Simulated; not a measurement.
# YGa2 (P6/mmm)

The calculation used an electronic-structure code, DFT r2SCAN, scalar-relativistic, plane waves, PAW.

Plane waves to 500 eV, a k mesh through Γ of 12×12×10 on the computed 3-atom cell and Gaussian smearing (0.10 eV); no spin polarisation.

The structure is relaxed at this level of theory with its symmetry kept. Whether it is the stable form of this composition wasn't checked.

```cif
data_structure
_symmetry_space_group_name_H-M 'P 1'
_symmetry_Int_Tables_number 1
_cell_length_a 4.1734
_cell_length_b 4.1734
_cell_length_c 4.1419
_cell_angle_alpha 90.000
_cell_angle_beta 90.000
_cell_angle_gamma 120.000
_cell_volume 62.47
loop_
_atom_site_label
_atom_site_type_symbol
_atom_site_fract_x
_atom_site_fract_y
_atom_site_fract_z
_atom_site_occupancy
Y1 Y 0.00000 0.00000 0.00000 1
Ga1 Ga 0.33333 0.66667 0.50000 1
Ga2 Ga 0.66667 0.33333 0.50000 1
```

(1) Density of states at the Fermi level?

(2) Löwdin character within 0.5 eV of the Fermi level?

(3) Bulk modulus?

(4) Its pressure derivative?

(5) Bader charges (e)?

Answers

(1) 1.09 states/eV per cell.

(2) Y 4d 64 %, Ga 4p 31 %.

(3) 80 GPa.

(4) 4.0.

(5) Y (1 in the cell) 1.65, Ga (2 in the cell) -0.83.

Wall times with 3 atoms in the input, where recorded: r2SCAN fixed-volume relaxation (4 runs), 80 s to 2 min each; r2SCAN single point, 95 s; r2SCAN cell relaxation, 2.4 min. They ran on one thread (processor not recorded). Each time covers all that its run computed. The program was a development build.
